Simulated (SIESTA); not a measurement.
# Gd2O3 under changes of volume

One of the cells (14.192 Å³/atom); the others are scaled copies at fixed shape and fractional positions:

```xyz
5
Lattice="3.7285 0.0000 0.0000 -1.8643 3.2290 0.0000 0.0000 0.0000 5.8941" Properties=species:S:1:pos:R:3 pbc="T T T"
Gd    0.0000    2.1527    1.4610
Gd    1.8643    1.0763    4.4331
O     0.0000    2.1527    3.8058
O     1.8643    1.0763    2.0884
O     0.0000    0.0000    0.0000
```

The cell comes from a database or a generator and needn't be the stable form of this composition.

```yaml
Program: SIESTA 5.4.2
Functional: PBEsol
Potentials_or_basis: PseudoDojo 0.4 standard with PseudoDojo 3+ lanthanides (4f in the core) (PBE and PBEsol files)
Basis: DZP (energy shift 0.003 Ry; two zetas on semicore shells)
Grid_cutoff: 800 Ry
Energy_shift: 0.003 Ry
k_mesh: 6 × 6 × 4
Occupations: fermi-dirac, width 0.05 eV
Spin: collinear spin, ferromagnetic start
Starting_moments: "[7.0, 7.0, 0.0, 0.0, 0.0] μB"
```

| volume (Å³/atom) | energy over the lowest point (meV/atom) | pressure (GPa) | gap on the mesh (eV) | largest force (eV/Å) |
| --- | --- | --- | --- | --- |
| 13.341 | 9.82 | 6.7 | 4.00 | 0.194 |
| 13.625 | 1.58 | 2.7 | 3.98 | 0.086 |
| 13.909 | 0.00 | -0.8 | 3.96 | 0.139 |
| 14.192 | 4.35 | -4.0 | 3.93 | 0.291 |
| 14.476 | 14.06 | -6.8 | 3.91 | 0.419 |
| 14.760 | ? | ? | ? | ? |
| 15.044 | 47.01 | -11.6 | 3.85 | 0.644 |

Question: What does the run at 14.760 Å³/atom give?

Answer: Energy over the lowest point 28.46 meV/atom; pressure -9.3 GPa; gap on the mesh 3.88 eV; largest force 0.527 eV/Å.

Worked out: A Birch-Murnaghan fit of order 3 (a polynomial in V^(-2/3)) to the other rows has its minimum at 13.84 Å³/atom with B0 = V·E''(V) = 168 GPa and B' = 4.7 at fixed shape and positions, which overstates the stiffness. It gives 28.43 meV/atom at 14.760 Å³/atom, against the run's 28.46, and -dE/dV = -9.3 GPa, against -9.3. A straight line through the other rows of the gap, of slope -1.25 eV per unit of ln V, gives 3.88 eV, against the run's 3.88.

Energies are extrapolated to zero smearing.

Caveats: the potentials were made for another functional, which shifts forces and pressure; spin-orbit coupling is left out, which moves the levels of the heavy elements; the 4f electrons are frozen in the core as for a trivalent ion, so they carry no moment and show no levels; the basis of atomic orbitals isn't converged, which shifts pressures, moduli and gaps.

A mesh can miss the band edges.

Timing: 7 timed runs behind this (PBEsol single point; inputs of 5 atoms) took 4.9 to 5.4 min of wall time each (median 5.2 min), on one thread of Arm Neoverse V1. Launch command of the longest: `siesta < Gd2O3.fdf > Gd2O3.out 2>&1`. The hosts were shared with other jobs, which can slow a run.
